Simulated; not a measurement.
**Coordination and ⁸⁷Rb quadrupole coupling in Rb4CdCl6**

Cell: a computed structure from the Materials Project (it need not be an observed phase).

Space group R-3c:H (No. 167); a = 12.5006, c = 15.6132 Å, γ = 120.00°.

```csv
site,Wyckoff,site symmetry,x,y,z
Rb1,6a,32,0.0000,0.0000,0.7500
Rb3,18e,.2,0.6667,0.7097,0.5833
Cd,6b,-3.,0.0000,0.0000,0.5000
Cl,36f,1,0.5089,0.1457,0.4322
```

One atom of each set is listed; the run and its k-mesh use a cell of 22 atoms with edges of 8.90, 8.90, 8.90 Å.

All values are calculated (DFT, PBE, plane waves and PAW (field gradients read without the response of the frozen cores, which leaves them typically 4 to 6 % off), scalar-relativistic, 420 eV cutoff, Γ-centred 3×3×3 k-points, Fermi–Dirac smearing 0.02 eV), not measured.

Q(⁸⁷Rb) = 133.5 mb.

(1) Rank these Rb sites by |C_Q|, smallest first.
A. Rb3: 8 Cl at 3.34–3.49 Å
B. Rb1: 6 Cl at 3.21 Å

Results:

(1) A (8.96 MHz, η = 0.10), B (17.4 MHz, η = 0.00).

An axis of threefold or higher order runs through Rb1, so V_zz lies along it and η is zero. Like point charges on the first shell alone (each adding as 1/d³) would give the same order.

Without spin–orbit coupling (the program notes it for Rb) the gradients can shift by some per cent, and by up to a factor of two, as the program warns.

Run time: the run behind this (22 atoms in its input) took 46 s (wall time) on one thread of Arm Neoverse V2. Launch command: `dft run input.yaml --threads 1 --pin off --max-ram 2560MiB --backend cpu --events-out ev --progress --plain --runs-dir out`. The host was shared, and the program was a development build.
